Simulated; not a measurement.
Below is a relaxed structure of MnGa4. It was relaxed at this level from a Materials Project cell.

Computed with DFT PBE, scalar-relativistic, plane waves, PAW. Cutoff 420 eV, Γ-centred mesh, Gaussian smearing, collinear spin.

```
CELL_PARAMETERS angstrom
-2.79814 2.79814 2.79814
2.79814 -2.79814 2.79814
2.79814 2.79814 -2.79814
ATOMIC_POSITIONS crystal
Mn 0.00000 0.00000 0.00000
Ga 0.00000 0.00000 0.50000
Ga 0.00000 0.50000 0.00000
Ga 0.50000 0.00000 0.00000
Ga 0.50000 0.50000 0.50000
```

Formation energies are uncorrected and refer to the elements' standard structures at the same level.

Task: What space group does it have?

Result: Im-3m (No. 229). Conventional cell: a = 5.596 Å. Around Mn lie 8 Ga at 2.42 Å; around Ga lie 2 Mn at 2.42 Å and 6 Ga at 2.80 Å.

Task: How far does it lie from the elements in energy?

Result: −0.16 eV/atom. A negative formation energy is needed for stability but isn't enough: competing phases decide.

Task: Is it a metal?

Result: Yes, bands cross the Fermi level on the 10×10×10 mesh.

Task: Which magnetic moments does it keep?

Result: 0.12 μB per atom net, the space between the atoms included; by site: Mn 0.7 μB.

The last run used collinear spin, a 10×10×10 mesh for its 5-atom cell and Gaussian smearing of 0.10 eV. The magnetic state reached may not be the lowest. A structure relaxed within its symmetry needn't be a true minimum.

Wall time of the runs with 5 atoms in the input, where recorded: PBE single point, 2.6 s; PBE cell relaxation, 32 s. They ran on one thread of AMD EPYC 9R45 (Zen 5). Launch command: `dft run input.yaml --threads 1 --pin off --max-ram 2560MiB --backend cpu --events-out ev --progress --plain --runs-dir out`. This isn't a like-for-like benchmark. The hosts were shared with other jobs. The program was a development build.
